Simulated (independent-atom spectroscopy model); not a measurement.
**Microprobe k-ratios of Ba₃Cd₂Sb₄**

Material: Ba₃Cd₂Sb₄, density 6.045 g/cm³ (from a cell in the Crystallography Open Database). Simulated microprobe data: single-scattering Monte Carlo (8000 tracks, Dirac elastic cross sections, Joy-Luo stopping), k-ratios against notional pure-element standards, absorption on the way out, no fluorescence or Coster-Kronig feeding. H to Be give no line.

Beam 25 keV at normal incidence, take-off angle 52.5°.

| line | mass share (%) | k-ratio | k / mass fraction | escaping fraction | mean depth (nm) |
| --- | --- | --- | --- | --- | --- |
| Ba Lα | 36.7 | 0.299 | 0.82 | 0.72 | 630 |
| Cd Lα | 20.0 | 0.192 | 0.96 | 0.74 | 660 |
| Sb Lα | 43.3 | 0.402 | 0.93 | 0.76 | 650 |

Run: 1.2 s of CPU time on 1 thread of Intel(R) Xeon(R) Processor @ 2.60GHz (shared host), peak memory 0.87 GiB. The time includes the standards where they had not yet been cached.
